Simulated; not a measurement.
# SrNbO3 under changes of volume

One of the cells (13.481 Å³/atom); the others are scaled copies at fixed shape and fractional positions:

```xyz
5
Lattice="4.0697 0.0000 0.0000 0.0000 4.0697 0.0000 0.0000 0.0000 4.0697" Properties=species:S:1:pos:R:3 pbc="T T T"
Nb    0.0000    0.0000    0.0000
Sr    2.0348    2.0348    2.0348
O     2.0348    0.0000    0.0000
O     0.0000    0.0000    2.0348
O     0.0000    2.0348    0.0000
```

The cell comes from a database or a generator and needn't be the stable form of this composition.

```yaml
Program: an electronic-structure code
Functional: LDA
Potentials_or_basis: all-electron LAPW, scalar-relativistic
Cutoff: 349 eV (chosen from the basis error)
Basis_error_allowed: 0.002 eV/atom
k_mesh: 7 × 7 × 7
Occupations: fermi-dirac, width 0.05 eV
Spin: no spin polarisation
```

```csv
volume (Å³/atom),energy over the lowest point (meV/atom),pressure (GPa)
12.672,0.00,-0.3
12.942,3.98,-4.3
13.211,14.42,-8.0
13.481,30.61,-11.2
13.750,51.92,-14.1
14.020,?,?
14.290,107.73,-18.9
```

**Question.** What does the run at 14.020 Å³/atom give?

**Answer.** Energy over the lowest point 77.80 meV/atom; pressure -16.6 GPa.

Worked out: A Birch-Murnaghan fit of order 3 (a polynomial in V^(-2/3)) to the other rows has its minimum at 12.66 Å³/atom, just outside them, with B0 = V·E''(V) = 205 GPa and B' = 4.6. It gives 77.80 meV/atom at 14.020 Å³/atom, against the run's 77.80, and -dE/dV = -16.6 GPa, against -16.6.

Energies are extrapolated to zero smearing.

Caveats: an odd number of electrons without spin polarisation forces a metal; a magnetic or distorted state may lie lower.

Run times: 7 timed runs behind this (LDA single point; inputs of 5 atoms) took 11 to 12 s of wall time each (median 11 s), on 4 threads of Intel Xeon at 2.7 GHz. Launch command: `dft run input.yaml --threads 4 --pin off --max-ram 12288MiB --backend cpu --events-out ev --progress --plain --runs-dir out`. The hosts were shared, so the times are rough. The program was a development build.
